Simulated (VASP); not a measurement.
TiAu, 16 atoms in the cell. Symmetry: Pmma, No. 51, orthorhombic system. Conventional cell: a = 4.615 Å, b = 2.955 Å, c = 4.948 Å, α = 90.00°, β = 90.00°, γ = 90.00°. Around Au (site symmetry mm2) lie 8 Ti at 2.83 to 2.90 Å and 4 Au at 2.89 to 2.96 Å. Around Ti (site symmetry mm2) lie 8 Au at 2.83 to 2.90 Å and 4 Ti at 2.91 to 2.96 Å. The cell is a database's computed one.

| Item | Value |
| --- | --- |
| Program | VASP 6.6.1 |
| Task | core levels |
| Functional | PBEsol |
| Potentials or basis | VASP PAW PBE potentials, release 64 (Au, Ti_sv) |
| Cutoff | 300 eV |
| k mesh | 6 × 6 × 6 |
| Occupations | methfessel-paxton, width 0.1 eV |
| Spin | no spin polarisation |
| Further INCAR settings | ALGO = Fast; EDIFF = 1e-06; NELECT = 185.0 |

Potentials or basis: VASP PAW PBE potentials, release 64 (Au, Ti_sv).

Launch:

```bash
$ cat potpaw_PBE.64/Au/POTCAR potpaw_PBE.64/Au/POTCAR potpaw_PBE.64/Ti_sv/POTCAR > POTCAR
$ mpirun -np 4 vasp_std > vasp.out
```

Hardware: 4 MPI ranks on Intel(R) Xeon(R) Platinum 8488C (Sapphire Rapids) (shared host).

Problem. Estimate the wall time of this run.

Solution. It took 16 min on 4 MPI ranks on Intel(R) Xeon(R) Platinum 8488C (Sapphire Rapids), with other jobs on the host, peak memory 0.57 GiB a rank. Counts: scf iterations 47, k points 46.
